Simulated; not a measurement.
# B on a Hf site in HfSiO4

Level of theory: PBE, collinear spin where a state has unpaired electrons to hold, scalar-relativistic; plane waves to 420 eV (PAW set soft_2), k-mesh 2×2×2.

The relaxed host crystal (Kohn–Sham gap 5.31 eV over the whole zone):

```
CELL_PARAMETERS angstrom
-3.32245 3.32245 3.00747
3.32245 -3.32245 3.00747
3.32245 3.32245 -3.00747
ATOMIC_POSITIONS crystal
Hf 0.00000 0.00000 0.00000
Hf 0.75000 0.25000 0.50000
Si 0.25000 0.75000 0.50000
Si 0.50000 0.50000 0.00000
O 0.13473 0.31894 0.81579
O 0.06894 0.75315 0.68421
O 0.06894 0.38473 0.31579
O 0.50315 0.31894 0.18421
O 0.68106 0.49685 0.81579
O 0.61527 0.93106 0.68421
O 0.24685 0.93106 0.31579
O 0.68106 0.86527 0.18421
```

Supercell of 36 atoms, rows of the matrix [[0,-1,-1],[-1,0,-1],[2,2,1]] times the cell vectors; B on a Hf site at (0.000, 0.000, 0.000) in fractions of the cell above. Atoms are relaxed at the host's cell; charged cells sit in a uniform background. The cell loses 1 of its 6 Hf, so this is a heavily doped crystal.

Distances from the B atom (Å), by shell of the perfect crystal:

```csv
shell,perfect crystal,charge 0,charge -1
4 O,2.14,2.10,2.11
4 O,2.28,2.26,2.27
2 Si,3.01,2.95,2.95
```

```tsv
charge	moment of the cell (μB)	moment on B (μB)	gap of the cell on the mesh (eV)	carriers
0	0.25	0.00	0.00	in a band of the host or near its edge
-1	0.00	0.00	1.39	none in the bands
```

On this mesh the host's own supercell has a gap of 5.32 eV.

At charge 0 a carrier lies in a band of the host or at its edge (levels aligned by the semicore states), so it isn't shown to be bound to the defect (semilocal functionals spread carriers too far and can miss a bound one), and no level is taken from that state.

No formation energy is given, since the neutral cell holds a carrier in a band.

Caveats: at charge 0: net starting moment not kept; semilocal functionals make gaps too small, which shifts levels too; small supercell, so energies and levels can be off by tenths of an eV; the atoms kept the symmetry of the start, so a distorted state could lie lower; B is far smaller than the atom it replaces and is held at the site's centre by symmetry, which is probably a saddle, so distances and energy may not be the defect's.

Timing: 7 of the runs behind this took 3.5 to 98 s of wall time each (median 14 s), on 8 threads of Arm Neoverse V1. For example: PBE single point (36 atoms), 3.5 s; PBE cell relaxation (2 runs, 12 atoms), 6.5 to 14 s each; PBE relaxation (2 runs, 36 atoms), 16 to 70 s each; PBE phonon run, 98 s. Launch command: `dft run input.yaml --threads 8 --pin off --max-ram 16384MiB --backend cpu --events-out ev --progress --plain --runs-dir out`. The times give a sense of scale, and aren't a controlled comparison. The machines were shared with other jobs. The program was a development build.
